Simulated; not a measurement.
# TiO2 with an O vacancy — gradients around a point defect

Defect: an O vacancy, cell charge +2, 35 atoms; a supercell of TiO2 (rutile type, P4_2/mnm) built from a computed structure from the Materials Project (it need not be an observed phase), with the ions relaxed around the defect (PBE).

Space group Pmm2 (No. 25); a = 6.5052, b = 8.8776, c = 6.5052 Å.

```csv
site,Wyckoff,site symmetry,x,y,z
Ti1,2g,m..,0.0000,0.8115,0.4740
Ti3,1b,mm2,0.0000,0.5000,0.5089
Ti4,2h,m..,0.5000,0.8344,0.9966
Ti6,1d,mm2,0.5000,0.5000,0.0180
Ti7,1a,mm2,0.0000,0.0000,0.0468
Ti8,2g,m..,0.0000,0.3331,0.9852
Ti10,1c,mm2,0.5000,0.0000,0.4971
Ti11,2h,m..,0.5000,0.3335,0.5117
O13,2g,m..,0.0000,0.3313,0.6882
O15,1c,mm2,0.5000,0.0000,0.1983
O16,2h,m..,0.5000,0.3310,0.1982
O18,4i,1,0.7026,0.8357,0.5061
O20,2f,.m.,0.6970,0.5000,0.5027
O21,4i,1,0.1908,0.8390,0.9927
O23,2f,.m.,0.1935,0.5000,0.9930
O30,1a,mm2,0.0000,0.0000,0.3300
O31,2g,m..,0.0000,0.3401,0.2962
O33,1c,mm2,0.5000,0.0000,0.8060
O34,2h,m..,0.5000,0.3331,0.8062
```

One atom of each set is listed; the run and its k-mesh use a cell of 35 atoms with edges of 6.51, 6.51, 8.88 Å.

The vacancy sits at fractional position (0.0000, 0.0000, 0.6957).

All values are calculated (DFT, PBE, plane waves and PAW, scalar-relativistic, 420 eV cutoff, Γ-centred 3×3×2 k-points, Fermi–Dirac smearing 0.01 eV, cell charge +2), not measured.

C_Q = eQV_zz/h, which is 24.18 MHz for Q = 1 b and V_zz = 10²¹ V/m²; η = (V_xx − V_yy)/V_zz.

Moments used: Q(47Ti) = 302.0 mb; Q(17O) = -25.58 mb.

The last gradient column comes from a run on the pure host: its own cell of 6 atoms at the same lattice, PBE, 7×7×11 k-points, ions relaxed with PBE. Small differences can come from the two k-meshes. Its pressure is 4 GPa.

Problem. List the sites by distance from the defect with their parameters.

Solution. The run is not spin-polarised.

| site | atoms alike | distance (Å) | V_zz (10²¹ V/m²) | η | C_Q (MHz) | V_zz (η) in the pure host |
| --- | --- | --- | --- | --- | --- | --- |
| Ti1 | 2 | 2.21 | 8.84 | 0.20 | 64.6 | -2.04 (0.18) |
| Ti7 | 1 | 2.28 | 8.18 | 0.32 | 59.7 | -2.04 (0.18) |
| O30 | 1 | 2.38 | -3.99 | 0.95 | 2.47 | 2.42 (0.98) |
| O21 | 4 | 2.71 | -1.77 | 0.99 | 1.09 | 2.42 (0.98) |
| O18 | 4 | 2.72 | -2.91 | 0.93 | 1.80 | 2.42 (0.98) |
| O13 | 2 | 2.94 | -2.97 | 0.84 | 1.84 | 2.42 (0.98) |
| O33 | 1 | 3.33 | 2.43 | 0.64 | -1.50 | 2.42 (0.98) |
| Ti10 | 1 | 3.50 | -0.60 | 0.44 | -4.41 | -2.04 (0.18) |
| Ti8 | 2 | 3.51 | -3.45 | 0.55 | -25.2 | -2.04 (0.18) |
| O31 | 2 | 3.98 | -3.15 | 0.63 | 1.95 | 2.42 (0.98) |
| Ti4 | 2 | 4.07 | -3.14 | 0.95 | -22.9 | -2.04 (0.18) |
| O34 | 2 | 4.45 | -2.00 | 0.97 | 1.24 | 2.42 (0.98) |
| O16 | 2 | 5.45 | 2.12 | 0.44 | -1.31 | 2.42 (0.98) |
| Ti6 | 1 | 5.89 | -3.08 | 0.31 | -22.5 | -2.04 (0.18) |

The nearest sites are listed, then the nearest (where missing) and the farthest of each element: 14 of 19 sites, with |V_zz| up to 2.67 on the others.

Against the pure host, among the host's own atoms, the gradient tensor moves most on Ti1 at 2.21 Å, by 8.84 along its most changed direction (V_zz from -2.04 to 8.84, now along another axis); on Ti6, the farthest listed (5.89 Å), it moves by 1.05. On Ti1, Ti7, O30, O21, O18, O13, O31 and O34 the largest value lies along another axis than in the host, so the two V_zz can't be compared directly.

The defect repeats with the cell of 35 atoms, so it feels its images. O33, Ti10, Ti4, O34, O16 and Ti6 lie about as near to a second image as to the first, so V_zz and η there (zeros too) aren't those beside a lone defect. A uniform background compensates the cell's charge. The cell keeps the host's lattice, and with the defect in it the PBE pressure is 8 GPa (in a charged cell this depends on the convention for the mean potential). Where η is near 1 the sign of V_zz means little.

The relaxation (8 steps) took 9 min of wall time (9 min of CPU time) and 1 GiB at its peak, on 1 thread of Arm Neoverse V1 (aarch64; 8 cores open to the job, memory cap 3.0 GiB, no GPU), a shared host with a load of 0.2 a core.
